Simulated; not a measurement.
Space group Fm-3m (No. 225). a = 6.347 Å, b = 6.347 Å, c = 6.347 Å, α = 90.00°, β = 90.00°, γ = 90.00°
| atom | site | symmetry | x | y | z |
| --- | --- | --- | --- | --- | --- |
| Sn | 8c | -43m | 0.2500 | 0.7500 | 0.7500 |
| Ir | 4a | m-3m | 0.0000 | 0.0000 | 0.0000 |

Equation of state of this Sn2Ir structure (not necessarily the ground state), with shape and atoms relaxed at each volume where symmetry leaves them free. It has no gap at any of these volumes. Level of theory: DFT PBEsol, scalar-relativistic, plane waves, PAW.

Settings: cutoff 420 eV, Γ-centred mesh 12×12×12 on the computed 3-atom cell, Gaussian smearing of 0.10 eV; no spin polarisation.

| V (Å³/atom) | E − E(largest V) (meV/atom) | P (GPa) |
| --- | --- | --- |
| 18.755 | 88.63 | 22.73 |
| 19.394 | 13.23 | 15.31 |
| 20.033 | -35.01 | 9.14 |
| 20.673 | -60.83 | 4.11 |
| 21.312 | -68.64 | -0.01 |
| 21.951 | -61.56 | -3.45 |
| 22.591 | -41.99 | -6.32 |
| 23.443 | 0.00 | -9.41 |

**Question.** Fit a third-order Birch–Murnaghan equation to E(V).

**Answer.** V0 = 21.30 Å³/atom, B0 = 126 GPa, B0' = 5.5.

Spin-orbit coupling is left out, which matters for the bands of heavy elements.

Wall time of the runs with 3 atoms in the input, where recorded: PBEsol single point (7 runs), 5.8 to 9.7 s each on one thread of Arm Neoverse V1; PBEsol cell relaxation, 57 s on one thread of Arm Neoverse N1. The times give a sense of scale, and aren't a controlled comparison. The hosts were shared with other jobs. The program was a development build.
